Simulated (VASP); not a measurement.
Sn7MoO16 (a cell with a defect):

```
CELL_PARAMETERS angstrom
9.47470 0.00000 0.00000
4.73735 4.73735 0.00000
4.73735 0.00000 6.37280
ATOMIC_POSITIONS crystal
Mo 0.99793 0.00166 0.00021
Sn 0.24674 0.00247 0.50146
Sn 0.49795 0.00193 0.00021
Sn 0.74889 0.00130 0.49906
Sn 0.87253 0.50184 0.25031
Sn 0.12332 0.50157 0.74979
Sn 0.37369 0.50174 0.24917
Sn 0.62233 0.50241 0.75085
O 0.99827 0.30059 0.00010
O 0.24878 0.30699 0.49969
O 0.49844 0.30656 0.99993
O 0.74831 0.30694 0.50041
O 0.56759 0.80641 0.24995
O 0.81768 0.80563 0.75072
O 0.06810 0.80856 0.24558
O 0.31337 0.80859 0.75430
O 0.99748 0.70277 0.00010
O 0.24707 0.69714 0.49995
O 0.49768 0.69715 0.00009
O 0.74811 0.69591 0.50005
O 0.17808 0.19766 0.24950
O 0.42803 0.19641 0.75063
O 0.68230 0.19464 0.24626
O 0.92782 0.19531 0.75481
```

Base run:

- Program: VASP 6.6.1
- Functional: PBEsol
- Potentials or basis: VASP PAW PBE potentials, release 64 (Mo_sv, Sn_d, O)
- Cutoff: 450 eV
- k mesh: 4 × 4 × 3
- Occupations: gaussian, width 0.03 eV
- Spin: collinear spin, ferromagnetic start
- Starting moments: [2.0, 0.0, 0.0, 0.0, 0.0, 0.0, 0.0, 0.0, 0.0, 0.0, 0.0, 0.0, 0.0, 0.0, 0.0, 0.0, 0.0, 0.0, 0.0, 0.0, 0.0, 0.0, 0.0, 0.0] μB
- Fixed moment: 2 μB
- Hubbard terms: Mo d U = 2 eV

Its results: net moment 2.00 μB per cell; site moments Mo +1.66; Sn +0.03, +0.00, +0.02, +0.01; O -0.01, +0.01, +0.00 μB; largest force 0.069 eV/Å.

Q: After a change of settings the same cell gave: net moment 0.11 μB per cell; site moments Mo +0.10; Sn +0.00, -0.00; O -0.00, +0.00 μB; largest force 0.607 eV/Å. Which change was it?
A. k mesh from 4 × 4 × 3 to 3 × 3 × 2; hubbard terms from Mo d U = 2 eV to Mo d U = 4 eV
B. k mesh from 4 × 4 × 3 to 3 × 3 × 2; hubbard terms from Mo d U = 2 eV to none
C. k mesh from 4 × 4 × 3 to 3 × 3 × 2; fixed moment from 2 μB to none

A: C.

Caveats: some runs use coarse meshes; the PAW data sets were made with another functional, which shifts forces and pressure a little; the total moment is fixed, so each spin has its own Fermi level (some runs).

Wall times with 24 atoms in the input: PBEsol single point, 30 min; PBEsol+U single point (3 runs), 28 to 72 min each. They ran on one MPI rank of Intel Xeon Platinum 8488C (Sapphire Rapids). Launch command: `mpirun -np 1 vasp_std > vasp.out`. The times give a sense of scale, and aren't a controlled comparison. The hosts were shared with other jobs.
